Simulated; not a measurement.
Runs of the program on NbRh. It takes space group P4/mmm (No. 123, tetragonal). Conventional cell: a = 2.842 Å, b = 2.842 Å, c = 3.809 Å, α = 90.00°, β = 90.00°, γ = 90.00°. Rh (site symmetry 4/mmm) has 8 Nb at 2.77 Å and 4 Rh at 2.84 Å as nearest neighbours. Nb (site symmetry 4/mmm) is surrounded by 8 Rh at 2.77 Å and 4 Nb at 2.84 Å.

```tsv
level	U	gap on the mesh (eV)	pressure (GPa)
r2SCAN+U	Nb d U = 8 eV, Rh d U = 8 eV	none	27.7
r2SCAN+U	Nb d U = 5 eV, Rh d U = 5 eV	none	10.2
r2SCAN+U	Nb d U = 3 eV, Rh d U = 3 eV	none	5.9
r2SCAN+U	Nb d U = 6 eV, Rh d U = 6 eV	none	(a)
r2SCAN	-	none	(b)
```

Alike in all rows: task density of states; potentials or basis all-electron LAPW, scalar-relativistic; no spin polarisation; cell as given; k mesh 9 × 9 × 7; cutoff (eV) 247; smearing fermi-dirac 0.05 eV; basis error allowed 0.001 eV/atom.

Estimate the missing entries.

(a) 13.7; (b) 3.7.

Caveats: the density of states is complete only up to the lowest level of the last band computed; U is the effective U less J, on atomic orbitals that reach past the spheres (some runs); U without spin polarisation on a metal has little footing (some runs); the U is typed as a test and isn't derived for this compound (some runs).

A k mesh can miss the band edges, and the runs leave out spin-orbit coupling on Nb, Rh.

A gap of «none» marks a metal or a gap under the smearing width.

Runs at the PBE level aren't shown here.

Run times: 5 timed runs behind this (inputs of 2 atoms) took 45 to 81 s of wall time each (median 74 s), on one thread of Arm Neoverse N1. Launch command: `dft run input.yaml --threads 1 --pin off --max-ram 3072MiB --backend cpu --events-out ev --progress --plain --runs-dir out`. The hosts were shared with other jobs. The program was a development build.
